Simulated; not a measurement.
C2H6 on a (001) slab of Zr (P6_3/mmc (No. 194)), 4 planes, outer planes Zr (top) and Zr (bottom), 1 a cell of 35.2 Å², relaxed and still whole (its atoms last):

```xyz
24
Lattice="6.3710 0.0000 0.0000 -3.1855 5.5175 0.0000 0.0000 0.0000 28.1378" Properties=species:S:1:pos:R:3 pbc="T T T"
Zr    1.5928    0.9196    8.0000
Zr    0.0000    3.6783    8.0000
Zr    4.7783    0.9196    8.0000
Zr    3.1855    3.6783    8.0000
Zr    0.0000    1.8392   10.5550
Zr   -1.5928    4.5979   10.5550
Zr    3.1855    1.8392   10.5550
Zr    1.5928    4.5979   10.5550
Zr    1.5985    0.8631   13.1977
Zr   -0.0137    3.6569   13.2073
Zr    4.7836    0.8896   13.1173
Zr    3.2115    3.6572   13.2050
Zr   -0.0142    1.8037   15.5994
Zr   -1.5904    4.6014   15.8670
Zr    3.2057    1.8066   15.5963
Zr    1.5995    4.6165   15.5976
C    -1.6742    3.0504   19.4490
C    -1.5626    4.3840   18.7226
H    -1.7661    2.2229   18.7276
H    -2.5571    3.0283   20.1037
H    -0.7839    2.8611   20.0654
H    -0.6478    4.4025   18.0809
H    -1.4627    5.2427   19.3996
H    -2.4812    4.5815   18.1192
```

All numbers below come from an electronic-structure code, DFT PBE+D3(BJ), scalar-relativistic, plane waves, PAW. Cutoff 420 eV; k points 4×4×1 on the computed 24-atom cell (Γ-centred); Gaussian smearing, width 0.10 eV; no spin polarisation. A dipole correction removes the field between periodic images along c.

It binds with 0.36 eV a molecule against the clean slab and the free molecule (no zero-point or thermal terms); its shortest contact is H–Zr 2.41 Å. Take first-order desorption with no barrier to adsorption, no reaction on the face and an assumed prefactor of 10^13 s⁻¹.

Q: How long does a molecule stay at 400 K?

A: τ = ν⁻¹·exp(E/k_BT) with k_BT = 0.0345 eV: E/k_BT = 10.4, so τ ≈ 3×10^-9 s. At about one hit a site a second (10⁻⁶ mbar) the coverage is near τ × 1 s⁻¹, so a layer needs roughly 3×10^2 mbar.

Q: Where does its peak lie in a desorption experiment heated at 5 K/s?

A: The peak obeys E/(k_B·T_p²) = (ν/β)·exp(−E/k_BT_p). Solving gives T_p ≈ 140 K (E/k_BT_p = 29.9). An error of 0.1 eV in E moves it by about 39 K, and larger molecules have larger prefactors, which lowers it.

Q: Is this physisorption or chemisorption?

A: The tightest contact, C–Zr 2.86 Å, is 1.14 times the sum of covalent radii, and deformation and lateral interaction add up to +0.09 eV. This is chemisorption.

Wall-clock times, where recorded: PBE+D3(BJ) single point (3 runs, 8 to 24 atoms), 3.5 to 22 s each; PBE+D3(BJ) cell relaxation (2 atoms), 22 s; PBE+D3(BJ) relaxation (4 runs, 8 to 24 atoms), 14 s to 11 min each. They ran on 4 threads of various Arm Neoverse and Intel Xeon processors. Launch command of the longest: `dft run input.yaml --threads 4 --pin off --max-ram 12288MiB --backend cpu --events-out ev --progress --plain --runs-dir out`. Each time covers all that its run computed. The hosts were shared, so the times are rough. The program was a development build.
